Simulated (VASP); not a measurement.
Something may be wrong with this VASP 6.6.1 calculation of Er.

File INCAR:

```
  ALGO = Normal
  EDIFF = 1E-6
  ENCUT = 600
  ISIF = 2
  ISMEAR = -1
  ISPIN = 2
  IVDW = 11
  LASPH = True
  LCHARG = False
  LDAU = True
  LDAUJ = 1
  LDAUL = 3
  LDAUPRINT = 1
  LDAUTYPE = 1
  LDAUU = 7
  LHYPERFINE = True
  LMAXMIX = 6
  LMIXTAU = True
  LORBIT = 11
  LREAL = False
  LWAVE = False
  MAGMOM = 3 -3
  METAGGA = SCAN
  NELM = 55
  PREC = Accurate
  SIGMA = 0.1
```

File KPOINTS:

```
k-points
0
Gamma
  4 2 4
```

Contents of POSCAR:

```
Er
7.4755
    0.000000000000      0.000000000000      1.000002675406
    1.000002675406     -1.000002675406      0.000000000000
    0.500001337703      0.500001337703     -0.500001337703
Er
2
Direct
    0.0000000000      0.0000000000      0.0000000000
    0.5000000000      0.5000000000      0.0000000000
```

Potentials or basis: VASP PAW PBE potentials, release 64 (Er_3), 4f in core.

Launch:

```console
$ cat potpaw_PBE.64/Er_3/POTCAR > POTCAR
$ mpirun -np 1 vasp_std > vasp.out
```

OUTCAR:

```text
EDIFF = 1E-6
   ENCUT = 600
   ISIF = 2
   ISMEAR = -1
   ISPIN = 2
   IVDW = 11
   LASPH = True
   LORBIT = 11
   LREAL = False
   METAGGA = SCAN
   NELM = 55
   PREC = Accurate
 IVDW          = 11

 ion  position               nearest neighbor table
   1  0.000  0.000  0.000-
   2  0.500  0.500  0.000-

  LATTYP: Found a base centered orthorhombic cell.
 ALAT       =     7.4755200000
 B/A-ratio  =     1.4142135624
 C/A-ratio  =     1.4142135624
[... 295 lines left out ...]
  o =  0.0000  v =  0.0000  0.0000  0.0000  0.0000  0.0000  0.0000  0.0000  0.0000  0.0000 -1.0000  0.0000  0.0000  0.0000  0.0000      0.0000  0.0000  0.0000  0.0000  0.0000  0.0000  0.0000  0.0000  0.0000  0.0000  0.0000  0.0000  0.0000  0.0000
  o =  0.0000  v =  0.0000  0.0000  0.0000  0.0000  0.0000  0.0000  0.0000  0.6015 -0.3717  0.0000  0.0000 -0.6015  0.0000  0.3717      0.0000  0.0000  0.0000  0.0000  0.0000  0.0000  0.0000  0.0000  0.0000  0.0000  0.0000  0.0000  0.0000  0.0000
  o =  0.0000  v =  0.0000  0.0000  0.0000  0.0000  0.0000  0.0000  0.0000  0.3717  0.6015  0.0000  0.0000  0.3717  0.0000  0.6015      0.0000  0.0000  0.0000  0.0000  0.0000  0.0000  0.0000  0.0000  0.0000  0.0000  0.0000  0.0000  0.0000  0.0000

 number of electron      17.9999998 magnetization      -0.0000000

 Free energy of the ion-electron system (eV)
  ---------------------------------------------------
  ext. energy  EPLUGINS =         0.00000000
  ---------------------------------------------------
  free energy    TOTEN  =       -94.81420872 eV

  energy without entropy =      -94.47446593  energy(sigma->0) =      -94.64433733

------------------------ aborting loop because hard stop was set ---------------------------------------

 total charge

# of ion       s       p       d       tot
------------------------------------------
    1        0.537   5.991   0.362   6.890
    2        0.537   5.991   0.362   6.890
--------------------------------------------------
tot          1.074  11.981   0.724  13.779

 magnetization (x)

# of ion       s       p       d       tot
------------------------------------------
    1        0.145   0.024   0.342   0.511
    2       -0.145  -0.024  -0.342  -0.511
--------------------------------------------------
tot          0.000   0.000   0.000   0.000
```

On the terminal:

```text
POSCAR found type information on POSCAR Er
[... 56 lines left out ...]
 -----------------------------------------------------------------------------
```

Problem. What happened, and what is wrong with the input?

Solution. The run was cut off at its time limit. The input holds a flaw that was put in on purpose: cell typed in bohr.

Cost: the VASP run behind this (2 atoms in its input) was stopped at its time limit after 6 min of wall time on one MPI rank of Intel Xeon Platinum 8488C (Sapphire Rapids). The host was shared with other jobs.
